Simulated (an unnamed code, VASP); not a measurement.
# Two plane-wave programs on CdTe

INCAR

```
PREC     = Accurate       # precision mode
ENCUT    = 520            # plane-wave cutoff, eV
EDIFF    = 1E-6           # SCF threshold, eV
ISMEAR   = 0              # smearing method
SIGMA    = 0.05           # smearing width, eV
LREAL    = F              # projectors in reciprocal space
LASPH    = T              # aspherical terms in the spheres
NELM     = 100            # most SCF steps
ALGO     = Fast           # electronic algorithm
ISIF     = 2              # what is computed and relaxed
LWAVE    = F              # write WAVECAR
LCHARG   = F              # write CHGCAR
GGA      = PS             # functional
NBANDS   = 26             # bands
```

KPOINTS

```
Automatic mesh
0
Gamma
  9 9 6
```

POSCAR

```
CdTe
1.0
    4.7638498708      0.0000000000      0.0000000000
   -2.3819249354      4.1256150080      0.0000000000
    0.0000000000      0.0000000000      7.1913612588
Cd Te
2 2
Direct
    0.3333333333      0.6666666667      0.0003645600
    0.6666666667      0.3333333333      0.5003645600
    0.3333333333      0.6666666667      0.3746354400
    0.6666666667      0.3333333333      0.8746354400
```

Input for the unnamed code:

```yaml
crystal:
  lattice:
    - [4.7638498708, 0.0, 0.0]
    - [-2.3819249354, 4.125615008, 0.0]
    - [0.0, 0.0, 7.1913612588]
  atoms:
    - { symbol: Cd, position: [0.3333333333, 0.6666666667, 0.00036456] }
    - { symbol: Cd, position: [0.6666666667, 0.3333333333, 0.50036456] }
    - { symbol: Te, position: [0.3333333333, 0.6666666667, 0.37463544] }
    - { symbol: Te, position: [0.6666666667, 0.3333333333, 0.87463544] }
basis:
  ecutwfc: 420
kpoints:
  mp_grid: { grid: [9, 9, 6] }
hamiltonian:
  xc: pbesol
scf:
  occupations: { method: gaussian, width: 0.05 }
output:
  forces: true
  stress: true
  eigenvalues: true
```

Alike in both runs: task single point; functional PBEsol; k mesh 9 × 9 × 6; occupations gaussian, width 0.05 eV; no spin polarisation.

```csv
,VASP,unnamed code
version,VASP 6.6.1,unnamed code
potentials or method,"VASP PAW PBE potentials, release 64 (Cd, Te)","scalar-relativistic, plane waves, PAW"
plane-wave cutoff (eV),520,420
valence electrons in the cell,36,72
```

The unnamed code gave:

| Property | Result |
| --- | --- |
| gap on the k mesh at the Fermi level (eV) | 0.65 |
| least direct gap on the mesh (eV) | 0.65 |
| pressure (GPa) | -0.7 |
| largest component of the traceless stress (GPa) | 4.31 |
| rms of the force components (eV/Å) | 0.369 |

**Question.** Estimate VASP's values.

**Answer.** gap on the k mesh at the Fermi level (eV): 0.65; least direct gap on the mesh (eV): 0.65; pressure (GPa): -0.6; largest component of the traceless stress (GPa): 4.38; rms of the force components (eV/Å): 0.378.

Atom by atom the forces differ by 0.009 eV/Å (rms over components). The two sets of potentials don't hold the same shells in valence.

Caveats: the PAW data sets were made with another functional, which shifts forces and pressure a little (VASP); spin-orbit coupling is left out, which moves the levels of the heavy elements.

Time and hardware:

- unnamed code: 17 s of wall time on 1 thread (processor not recorded), started by `dft run input.yaml --threads 1 --pin off --max-ram 1228MiB --backend cpu --events-out ev --progress --plain --runs-dir out`.

Each time is that of a single run on a host shared with other jobs, which can slow it. A run may also have computed things that aren't shown. The unnamed code was a development build. These times show the scale of the cost.
